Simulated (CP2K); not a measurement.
## Nb3Si under changes of volume

One of the cells (18.788 Å³/atom); the others are scaled copies at fixed shape and fractional positions:

```
CELL_PARAMETERS angstrom
4.22000 0.00000 0.00000
0.00000 4.22000 0.00000
0.00000 0.00000 4.22000
ATOMIC_POSITIONS crystal
Nb 0.50000 0.50000 0.00000
Nb 0.50000 0.00000 0.50000
Nb 0.00000 0.50000 0.50000
Si 0.00000 0.00000 0.00000
```

| Property | Result |
| --- | --- |
| Program | CP2K 2026.2 |
| Functional | PBEsol |
| Potentials or basis | POTENTIAL_UZH Nb GTH-PBE-q13, Si GTH-PBE-q4; TZVP-MOLOPT-PBE-GTH basis |
| Density cutoff | 6123 eV |
| k mesh | 6 × 6 × 6 |
| Occupations | fermi-dirac, width 0.0259 eV |
| Spin | no spin polarisation |

| volume (Å³/atom) | energy over the lowest point (meV/atom) | pressure (GPa) |
| --- | --- | --- |
| 17.661 | 0.00 | -11.2 |
| 18.036 | 29.62 | -14.0 |
| 18.412 | 65.64 | -16.6 |
| 18.788 | 107.43 | -18.9 |
| 19.164 | 154.28 | -20.9 |
| 19.539 | 205.62 | -22.7 |
| 19.915 | ? | ? |

Problem. What does the run at 19.915 Å³/atom give?

Solution. Energy over the lowest point 260.97 meV/atom; pressure -24.3 GPa.

Worked out: A Birch-Murnaghan fit of order 3 (a polynomial in V^(-2/3)) to the other rows has no minimum within the range. It gives 261.19 meV/atom at 19.915 Å³/atom, against the run's 260.97, and -dE/dV = -24.5 GPa, against -24.3.

Energies are extrapolated to zero smearing.

Caveats: the potentials were made for another functional, which shifts forces and pressure; the basis of atomic orbitals isn't converged, which shifts pressures, moduli and gaps.

Timing: 7 timed runs behind this (PBEsol single point; inputs of 4 atoms) took 22 to 48 s of wall time each (median 28 s), on 2 MPI ranks of Intel Xeon Platinum 8488C (Sapphire Rapids). Launch command: `OMP_NUM_THREADS=1 mpirun -n 2 cp2k.psmp -i nb3si_eos.inp -o nb3si_eos.out`. The hosts were shared with other jobs.
